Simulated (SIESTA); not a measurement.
The system is MgSe.

```
Se Mg
1.0
     0.00000    2.96893    2.96893
     2.96893    0.00000    2.96893
     2.96893    2.96893    0.00000
Se Mg
1 1
Direct
  0.75000 0.75000 0.75000
  0.00000 0.00000 0.00000
```

The cell comes from a database or a generator and needn't be the stable form of this composition.

Base run:

```yaml
Program: SIESTA 5.4.2
Functional: LDA
Potentials_or_basis: PseudoDojo 0.4 standard (LDA files)
Basis: DZP (energy shift 0.003 Ry; two zetas on semicore shells)
Grid_cutoff: 800 Ry
Energy_shift: 0.003 Ry
k_mesh: 8 × 8 × 8
Occupations: fermi-dirac, width 0.05 eV
Spin: no spin polarisation
```

Its results: band gap on the k mesh 2.43 eV, direct; pressure -0.5 GPa.

**Question.** The run is repeated on the same cell with these changes: functional from LDA to PBEsol; potentials or basis from PseudoDojo 0.4 standard (LDA files) to PseudoDojo 0.4 standard (PBEsol files). What comes out?

**Answer.** Band gap on the k mesh 2.53 eV, direct; pressure 1.1 GPa.

Caveats: the basis of atomic orbitals isn't converged, which shifts pressures, moduli and gaps.

Not every run made on this cell is shown here.

Wall time of the runs with 2 atoms in the input: LDA band structure, 20 s; PBEsol band structure, 22 s. They ran on one thread of Arm Neoverse V1. Launch command: `siesta MgSe.fdf > MgSe.out 2>&1`. The times give a sense of scale, and aren't a controlled comparison. The hosts were shared with other jobs.
